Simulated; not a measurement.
Mg₂Si (Fm-3m): several responses side by side

Conventional cell: a = 6.338 Å, b = 6.338 Å, c = 6.338 Å, α = 90.00°, β = 90.00°, γ = 90.00°. Around Mg (atom 1) lie 4 Si at 2.74 Å. Around Si (atom 3) lie 8 Mg at 2.74 Å.

The program runs use the cell relaxed by PAW under their functional.

Task: How does it vibrate? (r²SCAN, all-electron LAPW, scalar-relativistic; a = 6.338 Å; k mesh 6×6×6, fixed occupations, basis error target 1 meV/atom; q mesh 2×2×2)

Result: Harmonic phonons by finite displacements (no LO-TO term; negative means unstable): highest mode = 345 cm⁻¹, lowest at L = 125 cm⁻¹, lowest at X = 158 cm⁻¹, lowest optical at Γ = 265 cm⁻¹, highest at Γ = 284 cm⁻¹.

Task: What are its gap and electron mass? (r²SCAN, all-electron LAPW, scalar-relativistic; a = 6.339 Å; k mesh 6×6×6, fixed occupations, basis error target 1 meV/atom)

Result: Kohn-Sham band edges (generalised Kohn-Sham for r²SCAN; the gap between refined extrema, the direct gap on the fine mesh): gap = 0.44 eV, least direct gap = 2.48 eV, electron conductivity mass = 0.247 mₑ, ε∞ without local fields (PAW) = 13.41.

Task: How stiff is it? (r²SCAN, all-electron LAPW, scalar-relativistic; a = 6.338 Å; k mesh 6×6×6, strains of ±0.003, fixed occupations, basis error target 0.5 meV/atom)

Result: Elastic moduli (Hill averages, relaxed ions; θ_D from sound speeds over directions): B = 58.2 GPa, G = 50.9 GPa, C11 = 128 GPa, C44 = 50.0 GPa, ν = 0.161, θ_D = 597 K.

Task: How does it screen a field? (r²SCAN, PAW on the program's default frozen-core files (fitted under PBE), scalar-relativistic; a = 6.338 Å; k mesh 6×6×6, fixed occupations, cutoff 500 eV)

Result: Dielectric response and Born charges by linear response (direction means): ε∞ = 12.77, largest |Z*| = 3.60 e, ε₀ = 19.7.

Task: How much do local fields and the kernel change ε∞?

Result: From 13.41 (independent particles) to 12.77 (linear response), -5 %. The two sums use different k meshes, so a part of a few per cent can be the mesh's.

Keep in mind: semilocal gaps are low, and light masses and ε∞ follow the gap (band edges); frozen-core PAW files fitted under PBE, their cores solved anew for the functional of the run (field response); zone-boundary modes aren't tested (field response); field response not resolved by the mesh (field response); semilocal gaps are low, so ε∞ comes out large.

Time and hardware: 6 of the runs behind this took 4.3 s to 2.3 min of wall time each (median 37 s), on 2 threads of Arm Neoverse V1. Among them: r2SCAN band structure (2 runs, 3 atoms), 21 to 38 s each; r2SCAN elastic-constant run (3 atoms), 37 s; r2SCAN phonon run (2 runs), 1.7 to 2.3 min each. Launch command of the longest: `dft run input.yaml --threads 2 --pin off --max-ram 6144MiB --backend cpu --events-out ev --progress --plain --runs-dir out`. The times give a sense of scale, and aren't a controlled comparison. The hosts were shared, so the times are rough. The program was a development build.
